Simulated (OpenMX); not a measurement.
# ZnO (zincite) (P1) in OpenMX: convergence with VNA

Aim: find how far VNA must go before the results for ZnO (zincite) settle, at LDA. This setting moves, with any that are tied to it; all else stays.

All numbers are computed with OpenMX 3.8.5; they aren't measurements. Logs are shortened: lines on timing, memory, paths and dates and some standing lists are left out, and cuts for length are marked.

## (1) The cell of the first run

The typed cell holds 4 atoms: a = 3.249 Å, b = 3.249 Å, c = 5.206 Å, α = 90.00°, β = 90.00°, γ = 120.00°.

The cell isn't the ideal one: atoms moved at random, drawn with an rms of 0.15 Å.

## (2) With VNA 1 3

ZnO.dat

```
System.CurrrentDirectory             ./
System.Name                          ZnO
DATA.PATH                            ./DFT_DATA13
level.of.stdout                      1
level.of.fileout                     1
Species.Number                       2
<Definition.of.Atomic.Species
  Zn  Zn6.0H-s2p2d1          Zn_CA13H
  O   O6.0-s2p2              O_CA13
Definition.of.Atomic.Species>

Atoms.Number                         4
Atoms.SpeciesAndCoordinates.Unit     FRAC
<Atoms.SpeciesAndCoordinates
    1  Zn    0.6609350000    0.3251330000   -0.0085290000  10.000 10.000
    2  Zn    0.2839310000    0.6293160000    0.5048460000  10.000 10.000
    3  O     0.3477620000    0.6902320000    0.8662130000   3.000  3.000
    4  O     0.6476550000    0.3489440000    0.3812770000   3.000  3.000
Atoms.SpeciesAndCoordinates>

Atoms.UnitVectors.Unit               Ang
<Atoms.UnitVectors
     3.2493080000    0.0000000000    0.0000000000
    -1.6246540000    2.8139832727    0.0000000000
     0.0000000000    0.0000000000    5.2057090000
Atoms.UnitVectors>

scf.XcType                           LDA
scf.SpinPolarization                 off
scf.ElectronicTemperature            580.226
scf.energycutoff                     500.0
scf.maxIter                          100
scf.EigenvalueSolver                 band
scf.Kgrid                            7 7 5
scf.Mixing.Type                      rmm-diisk
scf.Init.Mixing.Weight               0.05
scf.Min.Mixing.Weight                0.001
scf.Max.Mixing.Weight                0.3
scf.Mixing.History                   25
scf.Mixing.StartPulay                8
scf.criterion                        1.0e-8
scf.stress.tensor                    on
MD.Type                              nomd
scf.BufferL.VNA                      1
scf.RadialF.VNA                      3
```

Potentials or basis: OpenMX 2013 LDA set, Zn6.0H-s2p2d1, O6.0-s2p2, grid cutoff 500 Ry.

Command:

```console
$ openmx ZnO.dat -nt 1 > ZnO.std
```

Run time: 2.4 min. Hardware: 1 thread of Intel Xeon at 2.50GHz (Skylake/Cascade Lake), shared host; peak memory 0.55 GiB.

What came out:

| Quantity | Value |
| --- | --- |
| Free energy | -13001.9223 eV |
| Pressure | -1.9 GPa |
| Largest force | 1.367 eV/Å |
| Band gap on the k mesh | 0.87 eV, direct |
| Mulliken charges | Zn +0.55, +0.54; O -0.54 e |

## (3) With VNA 2 4

Edit ZnO.dat of step 2 so:

```diff
@@ -43,3 +43,3 @@
 MD.Type                              nomd
-scf.BufferL.VNA                      1
-scf.RadialF.VNA                      3
+scf.BufferL.VNA                      2
+scf.RadialF.VNA                      4
```

Potentials or basis: OpenMX 2013 LDA set, Zn6.0H-s2p2d1, O6.0-s2p2, grid cutoff 500 Ry.

Command:

```console
$ openmx ZnO.dat -nt 1 > ZnO.std
```

Wall time 2.7 min (1 thread of Intel Xeon at 2.50GHz (Skylake/Cascade Lake), shared host); peak memory 0.55 GiB.

What came out:

* Free energy: -13002.0190 eV
* Pressure: -2.0 GPa
* Largest force: 1.374 eV/Å
* Band gap on the k mesh: 0.84 eV, direct
* Mulliken charges: Zn +0.54, +0.53; O -0.54 e

## (4) With VNA 3 6

Edit ZnO.dat of step 3 so:

```diff
@@ -43,3 +43,3 @@
 MD.Type                              nomd
-scf.BufferL.VNA                      2
-scf.RadialF.VNA                      4
+scf.BufferL.VNA                      3
+scf.RadialF.VNA                      6
```

Command:

```console
$ openmx ZnO.dat -nt 1 > ZnO.std
```

Wall time 2.7 min (1 thread of Intel Xeon at 2.50GHz (Skylake/Cascade Lake), shared host); peak memory 0.56 GiB.

Results:

* Free energy: -13002.0814 eV
* Pressure: -2.6 GPa
* Largest force: 1.374 eV/Å
* Band gap on the k mesh: 0.96 eV, direct
* Mulliken charges: Zn +0.54, +0.53; O -0.54 e

## (5) With VNA 4 8

Edit ZnO.dat of step 4 so:

```diff
@@ -43,3 +43,3 @@
 MD.Type                              nomd
-scf.BufferL.VNA                      3
-scf.RadialF.VNA                      6
+scf.BufferL.VNA                      4
+scf.RadialF.VNA                      8
```

Command:

```console
$ openmx ZnO.dat -nt 1 > ZnO.std
```

Run time: 2.9 min. Hardware: 1 thread of Intel Xeon at 2.50GHz (Skylake/Cascade Lake), shared host; peak memory 0.57 GiB.

Results:

- Free energy: -13002.1170 eV
- Pressure: -2.9 GPa
- Largest force: 1.374 eV/Å
- Band gap on the k mesh: 0.94 eV, direct
- Mulliken charges: Zn +0.54, +0.53; O -0.54 e

## (6) With VNA 5 10

Edit ZnO.dat of step 5 so:

```diff
@@ -43,3 +43,3 @@
 MD.Type                              nomd
-scf.BufferL.VNA                      4
-scf.RadialF.VNA                      8
+scf.BufferL.VNA                      5
+scf.RadialF.VNA                      10
```

Potentials or basis: OpenMX 2013 LDA set, Zn6.0H-s2p2d1, O6.0-s2p2, grid cutoff 500 Ry.

Command:

```console
$ openmx ZnO.dat -nt 1 > ZnO.std
```

It took 2.8 min on 1 thread of Intel Xeon at 2.50GHz (Skylake/Cascade Lake), shared host; peak memory 0.62 GiB.

What came out:

```
Free energy            : -13002.1074 eV
Pressure               : -2.9 GPa
Largest force          : 1.370 eV/Å
Band gap on the k mesh : 0.93 eV, direct
Mulliken charges       : Zn +0.54, +0.53; O -0.54 e
```

## (7) With VNA 6 12

Edit ZnO.dat of step 6 so:

```diff
@@ -43,3 +43,3 @@
 MD.Type                              nomd
-scf.BufferL.VNA                      5
-scf.RadialF.VNA                      10
+scf.BufferL.VNA                      6
+scf.RadialF.VNA                      12
```

Command:

```console
$ openmx ZnO.dat -nt 1 > ZnO.std
```

Run time: 3.1 min. Hardware: 1 thread of Intel Xeon at 2.50GHz (Skylake/Cascade Lake), shared host; peak memory 0.66 GiB.

What came out:

```yaml
Free_energy: -13002.1047 eV
Pressure: -2.8 GPa
Largest_force: 1.369 eV/Å
Band_gap_on_the_k_mesh: 0.93 eV, direct
Mulliken_charges: Zn +0.54, +0.53; O -0.54 e
```

## (8) With VNA 6 16

Edit ZnO.dat of step 7 so:

```diff
@@ -44,2 +44,2 @@
 scf.BufferL.VNA                      6
-scf.RadialF.VNA                      12
+scf.RadialF.VNA                      16
```

Potentials or basis: OpenMX 2013 LDA set, Zn6.0H-s2p2d1, O6.0-s2p2, grid cutoff 500 Ry.

Command:

```console
$ openmx ZnO.dat -nt 1 > ZnO.std
```

ZnO.out:

```text
Required cutoff energy (Ryd) for 3D-grids = 500.0000
      Used cutoff energy (Ryd) for 3D-grids = 452.3390, 452.3390, 499.7334
  Num. of grids of a-, b-, and c-axes = 36, 36, 70

  Num.Grid1.    36
  Num.Grid2.    36
  Num.Grid3.    70

  Cell_Volume =    321.209799244794 (Bohr^3)
  GridVol     =      0.003540672390 (Bohr^3)
  Cell vectors (bohr) of the grid cell (gtv)
    gtv_a =  0.170563938125,  0.000000000000,  0.000000000000
    gtv_b = -0.085281969062,  0.147712703385,  0.000000000000
    gtv_c =  0.000000000000,  0.000000000000,  0.140533765518
    |gtv_a| =  0.170563938125
    |gtv_b| =  0.170563938124
    |gtv_c| =  0.140533765518

***********************************************************

***********************************************************
                  SCF history at MD= 1
***********************************************************

   SCF=   1  NormRD=  1.000000000000  Uele= -71.035683251420
   SCF=   2  NormRD=  3.227876693514  Uele= -71.031804764695
   SCF=   3  NormRD=  3.194625266183  Uele= -71.031272791316
   SCF=   4  NormRD=  1.611421287758  Uele= -71.019220743616
   SCF=   5  NormRD=  0.761840965208  Uele= -71.052623557217
   SCF=   6  NormRD=  0.527797336112  Uele= -71.095772534972
   SCF=   7  NormRD=  0.380437181996  Uele= -71.129056803911
   SCF=   8  NormRD=  0.270537471656  Uele= -71.152530523638
   SCF=   9  NormRD=  0.018602045919  Uele= -71.207335855301
   SCF=  10  NormRD=  0.004560802716  Uele= -71.206373255873
   SCF=  11  NormRD=  0.000749291634  Uele= -71.206616095371
   SCF=  12  NormRD=  0.000762169764  Uele= -71.206658763771
   SCF=  13  NormRD=  0.000023837440  Uele= -71.206632792751
   SCF=  14  NormRD=  0.000007632167  Uele= -71.206635481544
   SCF=  15  NormRD=  0.000001506826  Uele= -71.206635677521
   SCF=  16  NormRD=  0.000000104175  Uele= -71.206635547374
   SCF=  17  NormRD=  0.000000008851  Uele= -71.206635481645
   SCF=  18  NormRD=  0.000000000600  Uele= -71.206635495044
   SCF=  19  NormRD=  0.000000000060  Uele= -71.206635494224

***********************************************************
        Total energy (Hartree) at MD = 1
***********************************************************

  Uele.        -71.206635494224

  Ukin.        259.917399178036
  UH0.       -4104.751385493013
  UH1.           0.057638812462
  Una.        -207.952996374517
  Unl.         -59.688515212765
  Uxc0.        -26.269581845523
  Uxc1.        -26.269581845523
  Ucore.      3687.138397685518
  Uhub.          0.000000000000
  Ucs.           0.000000000000
  Uzs.           0.000000000000
  Uzo.           0.000000000000
  Uef.           0.000000000000
[... 174 lines left out ...]
  py          0    1.000289079  1.000289079   2.000578158   0.000000000
  pz          0    1.000270660  1.000270660   2.000541320   0.000000000
   sum over m      3.000792710  3.000792710   6.001585419   0.000000000
  px          1    0.128076355  0.128076355   0.256152710   0.000000000
  py          1    0.136454431  0.136454431   0.272908862   0.000000000
  pz          1    0.131851497  0.131851497   0.263702993   0.000000000
   sum over m      0.396382283  0.396382283   0.792764565   0.000000000
   sum over m+mul  3.397174992  3.397174992   6.794349985   0.000000000
  d3z^2-r^2   0    0.996130851  0.996130851   1.992261701   0.000000000
  dx^2-y^2    0    0.995852946  0.995852946   1.991705892   0.000000000
  dxy         0    0.997358319  0.997358319   1.994716638   0.000000000
  dxz         0    0.998471921  0.998471921   1.996943841   0.000000000
  dyz         0    0.997650944  0.997650944   1.995301888   0.000000000
   sum over m      4.985464980  4.985464980   9.970929960   0.000000000
   sum over m+mul  4.985464980  4.985464980   9.970929960   0.000000000

    2   Zn          Up spin      Down spin     Sum           Diff
            multiple
  s           0    1.000167750  1.000167750   2.000335500   0.000000000
   sum over m      1.000167750  1.000167750   2.000335500   0.000000000
  s           1    0.341940665  0.341940665   0.683881330   0.000000000
   sum over m      0.341940665  0.341940665   0.683881330   0.000000000
   sum over m+mul  1.342108415  1.342108415   2.684216830   0.000000000
  px          0    1.000343917  1.000343917   2.000687834   0.000000000
  py          0    1.000238858  1.000238858   2.000477716   0.000000000
  pz          0    1.000332749  1.000332749   2.000665497   0.000000000
   sum over m      3.000915524  3.000915524   6.001831047   0.000000000
  px          1    0.143781603  0.143781603   0.287563206   0.000000000
  py          1    0.129119631  0.129119631   0.258239263   0.000000000
  pz          1    0.137223161  0.137223161   0.274446322   0.000000000
   sum over m      0.410124395  0.410124395   0.820248791   0.000000000
   sum over m+mul  3.411039919  3.411039919   6.822079838   0.000000000
  d3z^2-r^2   0    0.993926902  0.993926902   1.987853804   0.000000000
  dx^2-y^2    0    0.995959495  0.995959495   1.991918989   0.000000000
  dxy         0    0.996047638  0.996047638   1.992095275   0.000000000
  dxz         0    0.996966572  0.996966572   1.993933143   0.000000000
  dyz         0    0.997776638  0.997776638   1.995553276   0.000000000
   sum over m      4.980677244  4.980677244   9.961354488   0.000000000
   sum over m+mul  4.980677244  4.980677244   9.961354488   0.000000000

    3    O          Up spin      Down spin     Sum           Diff
            multiple
  s           0    0.911487682  0.911487682   1.822975365   0.000000000
   sum over m      0.911487682  0.911487682   1.822975365   0.000000000
  s           1   -0.009070236 -0.009070236  -0.018140472   0.000000000
   sum over m     -0.009070236 -0.009070236  -0.018140472   0.000000000
   sum over m+mul  0.902417447  0.902417447   1.804834893   0.000000000
  px          0    0.797279443  0.797279443   1.594558886   0.000000000
  py          0    0.783824532  0.783824532   1.567649064   0.000000000
  pz          0    0.790453852  0.790453852   1.580907705   0.000000000
   sum over m      2.371557827  2.371557827   4.743115655   0.000000000
  px          1   -0.001475608 -0.001475608  -0.002951217   0.000000000
  py          1   -0.001545540 -0.001545540  -0.003091079   0.000000000
  pz          1   -0.002531184 -0.002531184  -0.005062369   0.000000000
[... 6 lines left out ...]
   sum over m      0.916391561  0.916391561   1.832783123   0.000000000
  s           1   -0.008826902 -0.008826902  -0.017653804   0.000000000
   sum over m     -0.008826902 -0.008826902  -0.017653804   0.000000000
   sum over m+mul  0.907564660  0.907564660   1.815129319   0.000000000
  px          0    0.776680776  0.776680776   1.553361552   0.000000000
  py          0    0.804025864  0.804025864   1.608051727   0.000000000
  pz          0    0.787927488  0.787927488   1.575854977   0.000000000
   sum over m      2.368634128  2.368634128   4.737268255   0.000000000
  px          1   -0.002132546 -0.002132546  -0.004265092   0.000000000
  py          1   -0.001440727 -0.001440727  -0.002881455   0.000000000
  pz          1   -0.003158678 -0.003158678  -0.006317356   0.000000000
   sum over m     -0.006731951 -0.006731951  -0.013463903   0.000000000
   sum over m+mul  2.361902176  2.361902176   4.723804352   0.000000000

***********************************************************
       xyz-coordinates (Ang) and forces (Hartree/Bohr)
***********************************************************

<coordinates.forces
  4
    1    Zn     1.61935   0.91492   5.16131  -0.000257347763  0.016840590132  0.012299102962
    2    Zn    -0.09984   1.77088   2.62808   0.004062964827  0.017920439080 -0.017956745231
    3     O     0.00860   1.94230   4.50925  -0.001992399195 -0.016526183842  0.020783451715
    4     O     1.53752   0.98192   1.98482  -0.001065280837 -0.018722144640 -0.014408290523
coordinates.forces>

***********************************************************
       Fractional coordinates of the final structure
***********************************************************

     1     Zn     0.66093500000000   0.32513300000000   0.99147100000000
     2     Zn     0.28393100000000   0.62931600000000   0.50484600000000
     3      O     0.34776200000000   0.69023200000000   0.86621300000000
     4      O     0.64765500000000   0.34894400000000   0.38127700000000
```

ZnO.std:

```text
*******************************************************
 Welcome to OpenMX   Ver. 3.8.5
 Copyright (C), 2002-2014, T. Ozaki
 OpenMX comes with ABSOLUTELY NO WARRANTY.
 This is free software, and you are welcome to
 redistribute it under the constitution of the GNU-GPL.
*******************************************************
[... 231 lines left out ...]
  Uzs   =       0.000000000000
  Uzo   =       0.000000000000
  Uef   =       0.000000000000
  UvdW  =       0.000000000000
  Utot  =    -477.818625095325

*******************************************************
             MD or geometry opt. at MD = 1
*******************************************************

outputting data on grids to files...

The calculation was normally finished.
```

Run time: 3.6 min. Hardware: 1 thread of Intel Xeon at 2.50GHz (Skylake/Cascade Lake), shared host; peak memory 0.69 GiB.

What came out:

* Free energy: -13002.1072 eV
* Pressure: -2.9 GPa
* Largest force: 1.369 eV/Å
* Band gap on the k mesh: 0.93 eV, direct
* Mulliken charges: Zn +0.54, +0.53; O -0.54 e

## (9) Result

```tsv
VNA	energy less the tightest run, at zero smearing (meV/atom)	pressure (GPa)	largest force (eV/Å)	gap on the mesh (eV)	SCF cycles	CPU time (s)	peak memory (GiB)
1 3	46.22	-1.94	1.367	0.872	17	140	0.55
2 4	22.05	-2.03	1.374	0.839	19	160	0.55
3 6	6.45	-2.60	1.374	0.960	19	160	0.56
4 8	-2.45	-2.93	1.374	0.945	19	170	0.57
5 10	-0.07	-2.88	1.370	0.928	19	170	0.62
6 12	0.61	-2.84	1.369	0.934	19	190	0.66
6 16	0.00	-2.85	1.369	0.934	19	220	0.69
```

Against the tightest run, the energy stays within 1 meV/atom from 5 10 on; the pressure stays within 0.1 GPa from 4 8 on; the largest force stays within 0.005 eV/Å from 4 8 on; the gap on the mesh stays within 0.01 eV from 5 10 on. The tightest run that finished is the yardstick and may itself not be fully converged.

Caveats: the transition metal has a single d function, too few for pressures, volumes and moments; the basis of atomic orbitals isn't converged, which shifts pressures, moduli and gaps.
